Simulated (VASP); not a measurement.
# CaS (Oldhamite) (Fm-3m) in VASP: settings compared

One crystal, CaS (Oldhamite), is run at these levels: LDA, PBEsol; tasks: band structure.

Program: VASP 6.6.1. These are calculated values, not measurements. Logs are shortened: lines on timing, memory, paths and dates and some standing lists are left out, and cuts for length are marked.

**1. The crystal as given**

The structure is cubic, space group Fm-3m (No. 225). The conventional cell has a = 5.686 Å, b = 5.686 Å, c = 5.686 Å, α = 90.00°, β = 90.00°, γ = 90.00°. Around Ca (site symmetry m-3m) lie 6 S at 2.84 Å. S (site symmetry m-3m) is surrounded by 6 Ca at 2.84 Å.

**2. Band structure, LDA**

Contents of POSCAR:

```
CaS
1.0
    0.0000000000      2.8430000000      2.8430000000
    2.8430000000      0.0000000000      2.8430000000
    2.8430000000      2.8430000000      0.0000000000
Ca S
1 1
Direct
    0.0000000000      0.0000000000      0.0000000000
    0.5000000000      0.5000000000      0.5000000000
```

Contents of INCAR.step1:

```
SYSTEM = CaS
PREC = Accurate
ENCUT = 520
EDIFF = 1E-6
ISMEAR = 0
SIGMA = 0.02
LREAL = .FALSE.
LASPH = .TRUE.
NELM = 80
ALGO = Normal
ISIF = 2
LWAVE = .FALSE.
LCHARG = .TRUE.
```

Contents of KPOINTS.step1:

```
Automatic mesh
0
G
  8 8 8
  0 0 0
```

Contents of INCAR.step2:

```
SYSTEM = CaS
PREC = Accurate
ENCUT = 520
EDIFF = 1E-6
ISMEAR = 0
SIGMA = 0.05
LREAL = .FALSE.
LASPH = .TRUE.
NELM = 80
ALGO = Normal
ISIF = 2
LWAVE = .FALSE.
LCHARG = .FALSE.
ICHARG = 11
```

Contents of KPOINTS.step2:

```
path GXWKGLUWLK,UX
15
line-mode
reciprocal
 0.0000000000  0.0000000000  0.0000000000  G
 0.5000000000  0.0000000000  0.5000000000  X

 0.5000000000  0.0000000000  0.5000000000  X
 0.5000000000  0.2500000000  0.7500000000  W

 0.5000000000  0.2500000000  0.7500000000  W
 0.3750000000  0.3750000000  0.7500000000  K

 0.3750000000  0.3750000000  0.7500000000  K
 0.0000000000  0.0000000000  0.0000000000  G

 0.0000000000  0.0000000000  0.0000000000  G
 0.5000000000  0.5000000000  0.5000000000  L

 0.5000000000  0.5000000000  0.5000000000  L
 0.6250000000  0.2500000000  0.6250000000  U

 0.6250000000  0.2500000000  0.6250000000  U
 0.5000000000  0.2500000000  0.7500000000  W

 0.5000000000  0.2500000000  0.7500000000  W
 0.5000000000  0.5000000000  0.5000000000  L

 0.5000000000  0.5000000000  0.5000000000  L
 0.3750000000  0.3750000000  0.7500000000  K

 0.6250000000  0.2500000000  0.6250000000  U
 0.5000000000  0.0000000000  0.5000000000  X
```

Potentials or basis: VASP PAW LDA potentials, release 64 (Ca_sv, S).

The run is started by

```
$ cat potpaw_LDA.64/Ca_sv/POTCAR potpaw_LDA.64/S/POTCAR > POTCAR
$ cp INCAR.step1 INCAR
$ cp KPOINTS.step1 KPOINTS
$ mpirun -np 1 vasp_std > vasp.out
$ cp INCAR.step2 INCAR
$ cp KPOINTS.step2 KPOINTS
$ mpirun -np 1 vasp_std > vasp.out
```

OUTCAR:

```text
SYSTEM = CaS
   PREC = Accurate
   ENCUT = 520
   EDIFF = 1E-6
   ISMEAR = 0
   LREAL = .FALSE.
   LASPH = .TRUE.
   NELM = 80
   ISIF = 2
   ICHARG = 11

 ion  position               nearest neighbor table
   1  0.000  0.000  0.000-   2 2.84   2 2.84   2 2.84   2 2.84   2 2.84   2 2.84
   2  0.500  0.500  0.500-   1 2.84   1 2.84   1 2.84   1 2.84   1 2.84   1 2.84

  LATTYP: Found a face centered cubic cell.
 ALAT       =     5.6860000000

  Lattice vectors:

 A1 = (   0.0000000000,   2.8430000000,   2.8430000000)
 A2 = (   2.8430000000,   0.0000000000,   2.8430000000)
 A3 = (   2.8430000000,   2.8430000000,   0.0000000000)

Analysis of symmetry for initial positions (statically):
=====================================================================
 Subroutine PRICEL returns:
 Original cell was already a primitive cell.

 Routine SETGRP: Setting up the symmetry group for a
 face centered cubic supercell.

 Subroutine GETGRP returns: Found 48 space group operations
 (whereof 48 operations were pure point group operations)
 out of a pool of 48 trial point group operations.

The static configuration has the point symmetry O_h .

Analysis of symmetry for dynamics (positions and initial velocities):
=====================================================================
 Subroutine PRICEL returns:
 Original cell was already a primitive cell.

 Routine SETGRP: Setting up the symmetry group for a
 face centered cubic supercell.

 Subroutine GETGRP returns: Found 48 space group operations
 (whereof 48 operations were pure point group operations)
 out of a pool of 48 trial point group operations.

The dynamic configuration has the point symmetry O_h .

 Subroutine INISYM returns: Found 48 space group operations
 (whereof 48 operations are pure point group operations),
 and found     1 'primitive' translations

----------------------------------------------------------------------------------------

                                     Primitive cell

  volume of cell :      45.9579

  direct lattice vectors                    reciprocal lattice vectors
     0.000000000  2.843000000  2.843000000    -0.175870559  0.175870559  0.175870559
     2.843000000  0.000000000  2.843000000     0.175870559 -0.175870559  0.175870559
     2.843000000  2.843000000  0.000000000     0.175870559  0.175870559 -0.175870559

  length of vectors
     4.020609158  4.020609158  4.020609158     0.304616744  0.304616744  0.304616744

  position of ions in fractional coordinates (direct lattice)
     0.000000000  0.000000000  0.000000000
     0.500000000  0.500000000  0.500000000

  ion indices of the primitive-cell ions
   primitive index   ion index
                 1           1
                 2           2

----------------------------------------------------------------------------------------

 KPOINTS: path GXWKGLUWLK,UX

Interpolating k-points between supplied coordinates.

 Line segments in fractional coordinates (reciprocal lattice):
    0.000000  0.000000  0.000000  ...  0.500000  0.000000  0.500000
    0.500000  0.000000  0.500000  ...  0.500000  0.250000  0.750000
    0.500000  0.250000  0.750000  ...  0.375000  0.375000  0.750000
    0.375000  0.375000  0.750000  ...  0.000000  0.000000  0.000000
    0.000000  0.000000  0.000000  ...  0.500000  0.500000  0.500000
    0.500000  0.500000  0.500000  ...  0.625000  0.250000  0.625000
    0.625000  0.250000  0.625000  ...  0.500000  0.250000  0.750000
    0.500000  0.250000  0.750000  ...  0.500000  0.500000  0.500000
    0.500000  0.500000  0.500000  ...  0.375000  0.375000  0.750000
    0.625000  0.250000  0.625000  ...  0.500000  0.000000  0.500000

 Generated    15 points on each line segment, for a total of    150 k-points:

 Following reciprocal coordinates:
            Coordinates               Weight
  0.000000  0.000000  0.000000      0.006667
  0.035714  0.000000  0.035714      0.006667
  0.071429  0.000000  0.071429      0.006667
  0.107143  0.000000  0.107143      0.006667
  0.142857  0.000000  0.142857      0.006667
  0.178571  0.000000  0.178571      0.006667
[... 16 lines left out ...]
  0.500000  0.125000  0.625000      0.006667
  0.500000  0.142857  0.642857      0.006667
 [... further k-points ...]
   k-points           NKPTS =    150   k-points in BZ     NKDIM =    150   number of bands    NBANDS=     12
   number of dos      NEDOS =    301   number of ions     NIONS =      2
   total plane-waves  NPLWV =  27000
   dimension x,y,z NGX =    30 NGY =   30 NGZ =   30
   dimension x,y,z NGXF=    60 NGYF=   60 NGZF=   60
   ions per type =               1   1
   NGX,Y,Z   is equivalent  to a cutoff of  12.40, 12.40, 12.40 a.u.
   NGXF,Y,Z  is equivalent  to a cutoff of  24.81, 24.81, 24.81 a.u.
 SYSTEM =  CaS
   PREC   = accura    normal or accurate (medium, high low for compatibility)
   ISTART =      0    job   : 0-new  1-cont  2-samecut
   ICHARG =     11    charge: 1-file 2-atom 10-const
   ISPIN  =      1    spin polarized calculation?
   LNONCOLLINEAR =      F non collinear calculations
   LSORBIT =      F    spin-orbit coupling
   LASPH  =      T    aspherical Exc in radial PAW
   ENCUT  =  520.0 eV  38.22 Ry    6.18 a.u.   7.48  7.48  7.48*2*pi/ulx,y,z
   NELM   =     80;   NELMIN=  2; NELMDL=  0     # of ELM steps
   EDIFF  = 0.1E-05   stopping-criterion for ELM
   LREAL  =      F    real-space projection
   EDIFFG = 0.1E-04   stopping-criterion for IOM
   NSW    =      0    number of steps for IOM
   IBRION =     -1    ionic relax: 0-MD 1-quasi-New 2-CG
   NFREE  =      0    steps in history (QN), initial steepest desc. (CG)
   ISIF   =      2    stress and relaxation
   ISYM   =      2    0-nonsym 1-usesym 2-fastsym
   POTIM  = 0.5000    time-step for ionic-motion
   TEBEG  =    0.0;   TEEND  =   0.0 temperature during run
   PSTRESS=    0.0 pullay stress
   NELECT =      16.0000    total number of electrons
   NUPDOWN=      -1.0000    fix difference up-down
   EMIN   =  10.00;   EMAX   =-10.00  energy-range for DOS
   EFERMI =   0.00;   METHOD = LEGACY
   ISMEAR =     0;   SIGMA  =   0.05  broadening in eV -4-tet -1-fermi 0-gaus
   EFERMI_NEDOS =   21; number of points for ismear=-14 and -15
   IALGO  =     38    algorithm
   IMIX   =      4    mixing-type and parameters
     AMIX     =   0.40;   BMIX     =  1.00
     AMIX_MAG =   1.60;   BMIX_MAG =  1.00
  volume/ion in A,a.u.               =      22.98       155.07
  Fermi-wavevector in a.u.,A,eV,Ry     =   1.151670  2.176340 18.045996  1.326343
  Thomas-Fermi vector in A             =   2.288326
   LORBIT       =      0    0 simple, 1 ext, 2 COOP (PROOUT), +10 PAW based schemes
   GGA     = CA    functional components
   LHFCALC =     F    Hartree Fock is set to
   AEXX    =    0.0000 exact exchange contribution
   IVDW    =     0    specifies the selected vdW correction
   LEPSILON=     F    determine dielectric tensor
   LRPA    =     F    only Hartree local field effects (RPA)
 non-spin polarized calculation
 Gauss-broadening in eV      SIGMA  =   0.05
  energy-cutoff  :      520.00
  volume of cell :       45.96
 maximum number of plane-waves:      1259

 number of electron      16.0000004 magnetization

 Free energy of the ion-electron system (eV)
  ---------------------------------------------------
  ext. energy  EPLUGINS =         0.00000000
  ---------------------------------------------------
  free energy    TOTEN  =       -11.17264304 eV

  energy without entropy =      -11.17264304  energy(sigma->0) =      -11.17264304

 E-fermi :   2.8785     XC(G=0):  -9.7173

 val. band max:        2.5931303610   @ k =   0.0000   0.0000   0.0000
 cond. band min:       4.7236671173   @ k =   0.5000   0.0000   0.5000
 fundamental gap:      2.1305367563
 Fermi energy:         2.8785170050

 k-point     1 :       0.0000    0.0000    0.0000
  band No.  band energies     occupation
      1     -36.1292      2.00000
      2     -17.4079      2.00000
      3     -17.4079      2.00000
      4     -17.4079      2.00000
      5      -8.7150      2.00000
      6       2.5931      2.00000
      7       2.5931      2.00000
      8       2.5931      2.00000
      9       6.5059      0.00000
     10       6.5556      0.00000
     11       6.5556      0.00000
     12       6.5556      0.00000

 k-point     2 :       0.0357    0.0000    0.0357
  band No.  band energies     occupation
      1     -36.1290      2.00000
      2     -17.4102      2.00000
      3     -17.4085      2.00000
      4     -17.4085      2.00000
      5      -8.7024      2.00000
      6       2.4861      2.00000
      7       2.5726      2.00000
      8       2.5726      2.00000
      9       6.5217      0.00000
     10       6.5865      0.00000
     11       6.6073      0.00000
     12       6.6077      0.00000

 k-point     3 :       0.0714    0.0000    0.0714
  band No.  band energies     occupation
      1     -36.1283      2.00000
      2     -17.4169      2.00000
      3     -17.4105      2.00000
      4     -17.4105      2.00000
      5      -8.6656      2.00000
      6       2.2089      2.00000
      7       2.5152      2.00000
      8       2.5152      2.00000
      9       6.4246      0.00000
     10       6.7470      0.00000
     11       6.7571      0.00000
     12       6.7571      0.00000
[... 286 lines left out ...]
 k-point    23 :       0.5000    0.1250    0.6250
  band No.  band energies     occupation
      1     -36.1124      2.00000
      2     -17.5298      2.00000
      3     -17.4726      2.00000
      4     -17.4663      2.00000
      5      -8.0089      2.00000
      6       0.3852      2.00000
      7       1.3491      2.00000
      8       1.3560      2.00000
      9       5.5538      0.00000
     10       8.2653      0.00000
     11       8.7490      0.00000
     12       9.0461      0.00000

 k-point    24 :       0.5000    0.1429    0.6429
  band No.  band energies     occupation
      1     -36.1123      2.00000
      2     -17.5264      2.00000
      3     -17.4760      2.00000
      4     -17.4676      2.00000
      5      -7.9950      2.00000
      6       0.4228      2.00000
      7       1.2643      2.00000
      8       1.2645      2.00000
      9       5.7682      0.00000
     10       8.2964      0.00000
     11       8.5876      0.00000
     12       9.1267      0.00000

 [... further k-points ...]
[... 5 lines left out ...]
  --------------------------------------------------------------------------------------
  -------------------------------------------------------------------------------------
  Total        0.0936784      0.0936784      0.0936784      0.0000000     -0.0000000      0.0000000
  in kB        3.2657991      3.2657991      3.2657991      0.0000000     -0.0000000      0.0000000
  external PRESSURE =       3.2657991 kB  Pullay stress =       0.0000000 kB

 VOLUME and BASIS-vectors are now :
 -----------------------------------------------------------------------------
  energy-cutoff  :      520.00
  volume of cell :       45.96
      direct lattice vectors                 reciprocal lattice vectors
     0.000000000  2.843000000  2.843000000    -0.175870559  0.175870559  0.175870559
     2.843000000  0.000000000  2.843000000     0.175870559 -0.175870559  0.175870559
     2.843000000  2.843000000  0.000000000     0.175870559  0.175870559 -0.175870559

 POSITION                                       TOTAL-FORCE (eV/Angst)
 -----------------------------------------------------------------------------------
      0.00000      0.00000      0.00000        -0.000000      0.000000     -0.000000
      2.84300      2.84300      2.84300         0.000000     -0.000000      0.000000
 -----------------------------------------------------------------------------------
    total drift:                               -0.000000      0.000000      0.000000

  FREE ENERGIE OF THE ION-ELECTRON SYSTEM (eV)
  ---------------------------------------------------
  free  energy   TOTEN  =       -11.1726430380 eV

  energy  without entropy=      -11.1726430380  energy(sigma->0) =      -11.17264304
```

Run time: 26 s. Hardware: 1 thread of Intel Xeon 6975P-C (Granite Rapids), shared host; peak memory 0.2 GiB.

What came out:

```
Band gap on the k mesh  : 2.13 eV, indirect (least direct gap 2.95 eV)
Band gap along the path : 2.13 eV, indirect (least direct gap 2.95 eV)
```

Levels at the corners of the path, in eV from the valence-band top:
| point | band 5 | band 6 | band 7 | band 8 | band 9 | band 10 | band 11 | band 12 |
| --- | --- | --- | --- | --- | --- | --- | --- | --- |
| Γ | -11.31 | 0.00 | 0.00 | 0.00 | 3.91 | 3.96 | 3.96 | 3.96 |
| X | -10.66 | -2.33 | -0.82 | -0.82 | 2.13 | 5.47 | 5.79 | 6.65 |
| X | -10.66 | -2.33 | -0.82 | -0.82 | 2.13 | 5.47 | 5.79 | 6.65 |
| W | -10.54 | -1.83 | -1.83 | -1.61 | 4.65 | 4.65 | 5.83 | 6.30 |
| W | -10.54 | -1.83 | -1.83 | -1.61 | 4.65 | 4.65 | 5.83 | 6.31 |
| K | -10.55 | -2.09 | -1.94 | -1.05 | 3.48 | 6.15 | 6.28 | 6.29 |
| K | -10.55 | -2.09 | -1.94 | -1.05 | 3.48 | 6.15 | 6.27 | 6.33 |
| Γ | -11.31 | 0.00 | 0.00 | 0.00 | 3.91 | 3.96 | 3.96 | 3.96 |
| Γ | -11.31 | 0.00 | 0.00 | 0.00 | 3.91 | 3.96 | 3.96 | 3.96 |
| L | -10.46 | -3.20 | -1.21 | -1.21 | 5.03 | 5.90 | 6.03 | 6.03 |
| L | -10.46 | -3.20 | -1.21 | -1.21 | 5.03 | 5.90 | 6.03 | 6.03 |
| U | -10.55 | -2.09 | -1.94 | -1.05 | 3.48 | 6.15 | 6.27 | 6.30 |
| U | -10.55 | -2.09 | -1.94 | -1.05 | 3.48 | 6.15 | 6.28 | 6.29 |
| W | -10.54 | -1.83 | -1.83 | -1.61 | 4.65 | 4.65 | 5.83 | 6.31 |
| W | -10.54 | -1.83 | -1.83 | -1.61 | 4.65 | 4.65 | 5.83 | 6.30 |
| L | -10.46 | -3.20 | -1.21 | -1.21 | 5.03 | 5.90 | 6.03 | 6.03 |
| L | -10.46 | -3.20 | -1.21 | -1.21 | 5.03 | 5.90 | 6.03 | 6.03 |
| K | -10.55 | -2.09 | -1.94 | -1.05 | 3.48 | 6.15 | 6.27 | 6.28 |
| U | -10.55 | -2.09 | -1.94 | -1.05 | 3.48 | 6.15 | 6.27 | 6.28 |
| X | -10.66 | -2.33 | -0.82 | -0.82 | 2.13 | 5.47 | 5.79 | 6.64 |

Caveat: the log is that of the step along the path at fixed density, whose energy, stress, charges and moments have no meaning. As with any semilocal functional, this LDA gap is likely too small.

[end of part 1 of 2]
